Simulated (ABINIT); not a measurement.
Runs of ABINIT 10.8.3 (patched build) on BiTe3. It takes space group R3m (No. 160, trigonal). Conventional cell: a = 4.317 Å, b = 4.317 Å, c = 24.875 Å, α = 90.00°, β = 90.00°, γ = 120.00°. Around Bi (site symmetry 3m) lie 6 Te at 3.18 to 3.22 Å. Around Te (site symmetry 3m) lie 3 Bi at 3.18 Å and 3 Te at 3.27 Å. Te (site symmetry 3m) is surrounded by 3 Bi at 3.22 Å and 3 Te at 3.30 Å. Te (site symmetry 3m) has 6 Te at 3.27 to 3.30 Å as nearest neighbours. The cell comes from a database or a generator and needn't be the stable form of this composition.

```csv
task,level,potentials or basis,cell,k mesh,cutoff (eV),cell freedom (optcell),cutoff smearing ecutsm (Ha),optimiser (ionmov),force stop (Ha/bohr),fine-grid cutoff,gap on the mesh (eV),pressure (GPa),relaxed volume (Å³/atom),largest force (eV/Å)
relaxation of cell and atoms,LDA,JTH PAW LDA v2.0,relaxed,5 × 5 × 5,816,2,0.5,2,0.0005,1414.99 eV,none,0.0,30.97,0.03
band structure,r2SCAN,JTH PAW PBE v2.0,as given,7 × 7 × 7,707,-,-,-,-,1306.15 eV,none,-0.9,-,0.19
relaxation of cell and atoms,PBEsol,JTH PAW PBE v2.0,relaxed,6 × 6 × 6,599,2,0.5,2,0.0005,1197.3 eV,none,0.0,(b),-
band structure,PBE,JTH PAW PBE v2.0,as given,7 × 7 × 7,599,-,-,-,-,1197.3 eV,none,(a),-,0.07
```

Alike in all rows: no spin polarisation; smearing fermi-dirac 0.05 eV.

Question: Estimate the missing entries.

Answer: (a) -0.1; (b) 31.55.

Caveats: spin-orbit coupling is left out, which moves the levels of the heavy elements; the PAW data sets were made with another functional, which shifts forces and pressure a little (some runs).

A k mesh can miss the band edges, and the runs leave out spin-orbit coupling on Bi, Te.

A gap of «none» marks a metal or a gap under the smearing width.

Wall time of the runs with 4 atoms in the input: PBE band structure, 3.3 min; r2SCAN band structure, 16 min; LDA cell relaxation, 18 min; PBEsol cell relaxation, 28 min. They ran on 4 MPI ranks of Intel Xeon Platinum 8488C (Sapphire Rapids). Launch command: `mpirun --bind-to none -np 4 abinit run.abi > log 2>&1`. Each time covers all that its run computed. The hosts were shared with other jobs, which can slow a run.
